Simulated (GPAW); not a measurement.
TiSi: equation of state with LDA

The system is TiSi.

```
Ti Si
1.0
     3.79895    0.00000    0.00000
     0.00000    1.80670    2.13948
     0.00000   -1.80670    2.13948
Ti Si
1 1
Direct
  0.00000 0.04484 0.04484
  0.50000 0.55666 0.55666
```

The cell comes from a database or a generator and needn't be the stable form of this composition.

```json
{
  "Program": "GPAW 26.7.0",
  "Task": "equation of state",
  "Functional": "LDA",
  "Potentials or basis": "the program's PAW data sets (release 1.2.1) made for this functional",
  "Cutoff": "600 eV",
  "Basis": "pw",
  "k mesh": "6 × 8 × 8",
  "Occupations": "fermi-dirac, width 0.05 eV",
  "Spin": "no spin polarisation"
}
```

* Equilibrium volume: 13.95 Å³/atom
* Bulk modulus at fixed shape and positions: 152 GPa
* Pressure derivative of the bulk modulus: 3.8 (rough: it moves with the points fitted)

Energy against volume, from the lowest point:
| volume (Å³/atom) | energy (meV/atom) |
| --- | --- |
| 13.803 | 0.00 |
| 14.097 | 0.13 |
| 14.391 | 5.71 |
| 14.684 | 16.37 |
| 14.978 | 31.63 |
| 15.272 | 50.94 |
| 15.566 | 73.96 |

Run time: 2.3 min on 1 thread of Arm Neoverse V2, with other jobs on the host, peak memory 0.24 GiB.

Caveat: the cell was scaled at fixed shape and fractional positions, which overstates the stiffness of a crystal with free parameters, most of all of layers and chains.
